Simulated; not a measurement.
# LaP: a run for the field gradients

```yaml
crystal:
  lattice:
    - [0.0, 3.0125, 3.0125]
    - [3.0125, 0.0, 3.0125]
    - [3.0125, 3.0125, 0.0]
  atoms:
    - { symbol: La, position: [0.0, 0.0, 0.0] }
    - { symbol: P, position: [0.5, 0.5, 0.5] }
kpoints:
  mp_grid: { grid: [8, 8, 8] }
scf:
  occupations: { method: fermi_dirac, width: 0.05 }
  max_iter: 3
hamiltonian:
  xc: pbe
  pseudopotentials: { kind: paw }
output:
  forces: true
  stress: true
  populations: true
  efg: { quadrupole_moments_barn: { La: 0.206 }, contact_densities: true }
```

```sh
dft run input.yaml --threads 1 --pin off --max-ram 3072MiB --backend cpu --events-out ev --progress --plain --runs-dir out
```

(1) What happens when this input is run?

Results:

(1) The run did not converge. The input holds a cap of too few SCF iterations. The program says:

```
Error: did not converge after 3 iterations: dr2 = 5.39e-6 (threshold 1.00e-7), under the density mixer `msr1`, which `scf.mixing.algorithm: auto` chose by the deck's other keys (type `scf.mixing.algorithm: msr1` to keep it); raise `scf.max_iter`, which need not help a stalled SCF, or adjust the mixing (`scf.mixing`) or, under a smearing, its width (`scf.occupations.width`, in either direction: another width is another result) …
```

```
SCF iter   1: F=—  HF=-7008.955980 eV  |F-HF|=—  |Δ(HF+E_count)|=         —  Δρ=1.03e-3  dr2=1.15e-3  ethr=1.77e-3  ⟨swp⟩=6.0  Hψ=4262  notcnv=0
preconditioner: auto → none  [insulator: Δε(μ)=0.159 eV  Ē_g=10.940 eV  σ=0.050 eV  W_gap=0.64  n_scr=14 (ndim 8)  ℏωp=18.8 eV  f_vac=0.000  D(μ)=0.23/eV (n_scr^D=0)  ε∞_Penn≈4.0]
SCF iter   2: F=—  HF=-7008.955830 eV  |F-HF|=—  |Δ(HF+E_count)|=   1.49e-4  Δρ=5.95e-4  dr2=3.68e-4  ethr=7.21e-6  ⟨swp⟩=3.6  Hψ=2425  notcnv=0
SCF iter   3: F=—  HF=-7008.955740 eV  |F-HF|=—  |Δ(HF+E_count)|=   9.03e-5  Δρ=1.96e-4  dr2=5.39e-6  ethr=2.30e-6  ⟨swp⟩=3.5  Hψ=2115  notcnv=0
```

Against a sound input the change was `scf.max_iter`: not typed → 3.

Run times: of two timed runs behind this (inputs of 2 atoms; 1 unconverged or failed), the shorter lasted 2.1 s of wall time and the longer 3.8 s, on one thread of Arm Neoverse V1. The hosts were shared with other jobs. The program was a development build.
